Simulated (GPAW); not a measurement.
Input of a GPAW 26.7.0 run:

File run.py:

```python
from ase import Atoms
from ase.filters import FrechetCellFilter
from ase.io import write
from ase.optimize import BFGS
from ase.units import GPa
from gpaw import GPAW, PW, setup_paths

setup_paths.insert(0, '.')

atoms = Atoms(['W', 'C'],
              cell=[[2.9065, 0.0, 0.0],
                    [-1.45325, 2.5171028361, 0.0],
                    [0.0, 0.0, 2.8366]],
              scaled_positions=[[0.0, 0.0, 0.0],
                                [0.6666666667, 0.3333333333, 0.5]],
              pbc=True)

calc = GPAW(mode=PW(800),
            xc='PBEsol',
            kpts={'size': (8, 8, 7), 'gamma': True},
            occupations={'name': 'fermi-dirac', 'width': 0.05},
            nbands=19,
            convergence={'density': 1e-05, 'forces': 0.0001},
            maxiter=150,
            txt='gpaw.txt')
atoms.calc = calc
opt = BFGS(FrechetCellFilter(atoms, scalar_pressure=10 * GPa), trajectory='relax.traj', logfile='-')
done = opt.run(fmax=0.02, steps=60)
calc.write('gs.gpw')
write('result.traj', atoms)
print('Converged:', done)
print('Cell:', atoms.cell.cellpar().round(4))
print('Volume:', round(atoms.get_volume(), 4))
print(atoms.get_scaled_positions().round(5))
```

Potentials or basis: PAW data sets generated in the run's folder for this functional, pw.

The run is started by

```bash
$ gpaw-setup -f PBEsol C W
$ OMP_NUM_THREADS=1 python run.py
```

Problem. Estimate the space group after relaxing (to 0.05 Å).

Solution. P-6m2 (No. 187).

Problem. Estimate the relaxed cell.

Solution. a = 2.874 Å, b = 2.874 Å, c = 2.806 Å, α = 90.00°, β = 90.00°, γ = 120.00°.

Problem. Estimate the band gap on the k mesh.

Solution. None (metal or under the smearing width).

Final structure:
```
W C
1.0
     2.87407    0.00000    0.00000
    -1.43703    2.48902    0.00000
     0.00000    0.00000    2.80636
W C
1 1
Direct
  0.00000 0.00000 0.00000
  0.66667 0.33333 0.50000
```

Caveat: the real-space grid changes only in steps as the cell moves. The run has no spin-orbit coupling, so splittings on W are missing.

Cost: the PBEsol cell relaxation behind this (2 atoms in its input) took 42 s on one thread of Arm Neoverse V2. The host was shared with other jobs.
